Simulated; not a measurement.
## 87Rb NMR of the central transition in Rb₂MoO₄

Cell: a computed structure from the Materials Project (it need not be an observed phase).

```cif
data_Rb2MoO4
_symmetry_space_group_name_H-M 'C2/m'
_symmetry_Int_Tables_number 12
_cell_length_a 12.8293
_cell_length_b 6.2234
_cell_length_c 7.8646
_cell_angle_alpha 90.000
_cell_angle_beta 115.867
_cell_angle_gamma 90.000
loop_
_atom_site_label
_atom_site_type_symbol
_atom_site_symmetry_multiplicity
_atom_site_Wyckoff_symbol
_atom_site_fract_x
_atom_site_fract_y
_atom_site_fract_z
Rb1 Rb 4 i 0.1547 0.0000 0.7465
Rb3 Rb 4 i 0.5120 0.0000 0.2381
Mo Mo 4 i 0.8249 0.0000 0.7768
O7 O 8 j 0.3580 0.2682 0.9208
O11 O 4 i 0.3263 0.0000 0.3717
O13 O 4 i 0.9074 0.0000 0.6454
```

One atom of each set is listed; the run and its k-mesh use a cell of 14 atoms with edges of 7.13, 7.13, 7.86 Å.

The numbers come from a DFT calculation (PBE, plane waves and PAW, scalar-relativistic, 420 eV cutoff, Γ-centred 5×5×4 k-points, Fermi–Dirac smearing 0.02 eV).

87Rb has I = 3/2 and Q = 133.5 mb (Pyykkö 2018); at 7.05 T its Larmor frequency is ν₀ = 98.6 MHz. Only the quadrupole interaction is simulated: positions count from each site's isotropic chemical shift, and shift anisotropy, dipolar and J coupling are left out.

Task: What does the 87Rb spectrum (static powder) show for each site?

Result: 

```tsv
site	first shell	C_Q (MHz)	η	P_Q (MHz)	δ_QIS (ppm)	breadth (kHz)
Rb1	8 O at 2.83–3.29 Å	11.5	0.83	12.7	-416	306
Rb3	8 O at 2.86–3.28 Å; also 1 Rb at 3.62 Å	-10.3	0.45	10.7	-293	198
```

δ_QIS = −(ν_Q²/30ν₀²)[I(I+1) − 3/4](1 + η²/3) × 10⁶ ppm with ν_Q = 3|C_Q|/[2I(2I−1)]; it falls as 1/B₀² in ppm, and the breadth as 1/B₀ in kHz.

The largest force is 0.5 eV/Å, so the atoms aren't at the calculated equilibrium and relaxing them would move these values. Without spin–orbit coupling (the program notes it for Rb) the gradients can shift by some per cent, and by up to a factor of two, as the program warns.

The run behind this (14 atoms in its input) took 33 s on one thread of Intel Xeon 6975P-C (Granite Rapids). Launch command: `dft run input.yaml --threads 1 --pin off --max-ram 2560MiB --backend cpu --events-out ev --progress --plain --runs-dir out`. The host was shared, so the time is rough. The program was a development build.
